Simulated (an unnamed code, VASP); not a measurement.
**CuI in VASP and in the unnamed code**

The input INCAR:

```
SYSTEM = CuI
  ALGO = Normal
  EDIFF = 1E-7
  ENCUT = 520
  GGA = PE
  ISIF = 2
  ISMEAR = -1
  LASPH = .TRUE.
  LCHARG = .FALSE.
  LREAL = .FALSE.
  LWAVE = .FALSE.
  NBANDS = 26
  NELM = 60
  PREC = Accurate
  SIGMA = 0.05
```

File KPOINTS:

```
k-points
0
G
  7 7 4
  0 0 0
```

The input POSCAR:

```
CuI
1.0
    4.2517496161      0.0000000000      0.0000000000
   -2.1258748081      3.6821231781      0.0000000000
    0.0000000000      0.0000000000      6.9941774428
I Cu
2 2
Direct
    0.6666666667      0.3333333333      0.8850000000
    0.3333333333      0.6666666667      0.3850000000
    0.6666666667      0.3333333333      0.5000000000
    0.3333333333      0.6666666667      0.0000000000
```

The input input.yaml:

```yaml
crystal:
  lattice:
    - [4.2517496161, 0.0, 0.0]
    - [-2.1258748081, 3.6821231781, 0.0]
    - [0.0, 0.0, 6.9941774428]
  atoms:
    - { symbol: I, position: [0.6666666667, 0.3333333333, 0.885] }
    - { symbol: I, position: [0.3333333333, 0.6666666667, 0.385] }
    - { symbol: Cu, position: [0.6666666667, 0.3333333333, 0.5] }
    - { symbol: Cu, position: [0.3333333333, 0.6666666667, 0.0] }
hamiltonian:
  xc: pbe
  pseudopotentials: { kind: paw }
kpoints:
  mp_grid: { grid: [7, 7, 4] }
scf:
  occupations: { method: fermi_dirac, width: 0.05 }
output:
  forces: true
  stress: true
  eigenvalues: true
```

Change from the starting cell: volume scaled by 0.96.

Alike in both runs: task single point; functional PBE; k mesh 7 × 7 × 4; occupations fermi-dirac, width 0.05 eV; no spin polarisation.

|  | VASP | unnamed code |
| --- | --- | --- |
| version | VASP 6.6.1 | unnamed code |
| potentials or method | VASP PAW PBE potentials, release 64 (I, Cu) | unnamed-code PAW |
| plane-wave cutoff (eV) | 520 | 420 |
| valence electrons in the cell | 36 | 72 |

```csv
,VASP,unnamed code,unnamed code less VASP
gap on the k mesh at the Fermi level (eV),1.23,1.21,-0.022
least direct gap on the mesh (eV),1.23,1.21,-0.022
pressure (GPa),1.3,1.2,-0.03
largest component of the traceless stress (GPa),0.87,0.87,-0.004
rms of the force components (eV/Å),0.113,0.112,-0.0008
```

Atom by atom the forces differ by 0.001 eV/Å (rms over components). The two sets of potentials don't hold the same shells in valence.

Caveats: spin-orbit coupling is left out, which moves the levels of the heavy elements; odd divisions of the mesh miss points on the zone boundary, where band edges often lie, so the gap on the mesh can be too wide (unnamed code).

Run times:

- unnamed code: 4.9 s of wall time on 2 threads of an Arm Neoverse V2, started by `dft run input.yaml --threads 2 --pin off --max-ram 5120MiB --backend cpu --events-out ev --progress --plain --runs-dir out`.

Each run was timed once on a shared host, so it is rough. A run may also have computed things that aren't shown. The unnamed code was a development build.
